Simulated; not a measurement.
# Two states of EuAgAs

```yaml
crystal:
  lattice:
    - [4.49342, 0.00000, 0.00000]
    - [-2.24671, 3.89142, 0.00000]
    - [0.00000, 0.00000, 8.06647]
  atoms:
    - { symbol: Eu, position: [0.00000, 0.00000, 0.00000] }
    - { symbol: Eu, position: [0.00000, 0.00000, 0.50000] }
    - { symbol: As, position: [0.33330, 0.66670, 0.25000] }
    - { symbol: As, position: [0.66660, 0.33330, 0.75000] }
    - { symbol: Ag, position: [0.33330, 0.66670, 0.75000] }
    - { symbol: Ag, position: [0.66660, 0.33330, 0.25000] }
```

Level: PBE; 420 eV; 6×6×3 Γ-centred mesh; fermi-dirac occupations (width 0.1 eV); the program, fixed geometry.

State A: Eu1 up, Eu2 down (collinear spin). State B: Eu1 up, Eu2 up (collinear spin).

Compare the two self-consistent states.

State B is lower by 6.3 meV an atom at zero smearing. So small a gap isn't resolved on this mesh where a state is a metal.

```tsv
state	free energy (meV/atom)	largest moment in a small sphere (μB)	net moment (μB/cell)	gap on mesh (eV)	pressure (GPa)	largest force (eV/Å)
A	6.0	6.79	0.00	metal	1.5	0.00
B	0.0	6.81	13.97	metal	1.3	0.00
```

Origin: a database entry at a rescaled volume. Caveats: f shells without a U or exact exchange are poorly placed.

Of two timed runs behind this (inputs of 6 atoms), the shorter needed 77 s of wall time and the longer 93 s, on one thread (processor not recorded). The program was a development build.
